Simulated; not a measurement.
Crystal: ZrO2.

```
Zr O
1.0
     6.63501   -1.99278    0.00000
     6.63501    1.99278    0.00000
    -2.07637    0.00000    6.74435
Zr O
4 8
Direct
  0.89898 0.89898 0.78825
  0.80723 0.80723 0.21205
  0.19277 0.19277 0.78795
  0.10102 0.10102 0.21175
  0.94100 0.94100 0.12189
  0.35592 0.35592 0.79075
  0.87017 0.87017 0.49545
  0.73976 0.73976 0.85403
  0.26024 0.26024 0.14597
  0.12983 0.12983 0.50455
  0.64408 0.64408 0.20925
  0.05900 0.05900 0.87811
```

The cell comes from a database or a generator and needn't be the stable form of this composition.

Base run:

| Item | Value |
| --- | --- |
| Program | unnamed code |
| Functional | PBE |
| Potentials or basis | built-in PAW |
| Cutoff | 250 eV |
| Density cutoff | 1000 eV |
| k mesh | 7 × 7 × 4 |
| Occupations | fermi-dirac, width 0.05 eV |
| Spin | no spin polarisation |

Its results: band gap on the k mesh 4.41 eV, indirect (least direct gap 4.56 eV); pressure 0.0 GPa; largest force 0.243 eV/Å.

**Question.** The run is repeated on the same cell with these changes: cutoff from 250 eV to 420 eV (not typed: the program's choice for these potentials); k mesh from 7 × 7 × 4 to 12 × 12 × 7. What comes out?

**Answer.** Band gap on the k mesh 4.42 eV, indirect (least direct gap 4.64 eV); pressure 2.5 GPa; largest force 0.086 eV/Å.

Caveats: odd divisions of the mesh miss points on the zone boundary, where band edges often lie, so the gap on the mesh can be too wide; the pressure holds a Pulay correction of +59.4 GPa for the finite cutoff (some runs); the cutoff lies under the one recommended for these potentials (some runs).

A k mesh can miss the band edges.

Of two timed runs behind this (PBE single point; inputs of 12 atoms), the shorter took 4.6 s of wall time and the longer 38 s, on 4 threads of Arm Neoverse V2. Launch command: `dft run input.yaml --threads 4 --pin off --max-ram 11264MiB --backend cpu --events-out ev --progress --plain --runs-dir out`. The hosts were shared with other jobs. The program was a development build.
